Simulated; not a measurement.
A plane-wave DFT run (scalar-relativistic PAW potentials unless the input names others): input and command.

```yaml
crystal:
  lattice:
    - [2.8522732324, 0.0, 0.0]
    - [0.0, 4.6230258763, 0.0]
    - [0.0, 0.0, 4.0230446544]
  atoms:
    - { symbol: B, position: [0.0, 0.8036906128, 0.3625994577] }
    - { symbol: B, position: [0.0, 0.1963093872, 0.3625994577] }
    - { symbol: B, position: [0.5, 0.3036906128, 0.6374005423] }
    - { symbol: B, position: [0.5, 0.6963093872, 0.6374005423] }
    - { symbol: Ru, position: [0.0, 0.0, 0.848753621] }
    - { symbol: Ru, position: [0.5, 0.5, 0.151246379] }
basis:
  ecutwfc: 420
kpoints:
  mp_grid: { grid: [12, 8, 10] }
hamiltonian:
  xc: pbesol
scf:
  occupations: { method: fermi_dirac, width: 0.3 }
  n_extra_bands: 0
  max_iter: 60
output:
  forces: true
  eigenvalues: true
  stress: true
```

```bash
dft run input.yaml --threads 2 --pin off --max-ram 7168MiB --backend cpu --events-out ev --progress --plain --runs-dir out
```

**Question.** What will the program do with this input?

**Answer.** The program refuses it, because of too few bands (scf.n_extra_bands: not typed → 0). Also changed, but not at fault: scf.occupations: {"method": "gaussian", "width": 0.1} → {"method": "fermi_dirac", "width": 0.3}. With the sound run's settings it is accepted.

Abridged log:
```
Error: inconsistent input (scf.n_extra_bands, scf.occupations.method): n_bands = 22 leaves no empty band above the 22 bands per channel that the deck's 44 electrons occupy, and the occupations search for the Fermi level (a smearing at a finite width, or tetrahedra): a level found among occupied bands alone can fill a metal as an insulator; raise scf.n_extra_bands until at least 23 bands are solved (omitted, it auto-derives to 30) (see scf.n_extra_bands in the input reference)
```

Cost: 1 run of about 0.0098 core-minutes, on Arm Neoverse V2 (shared hosts).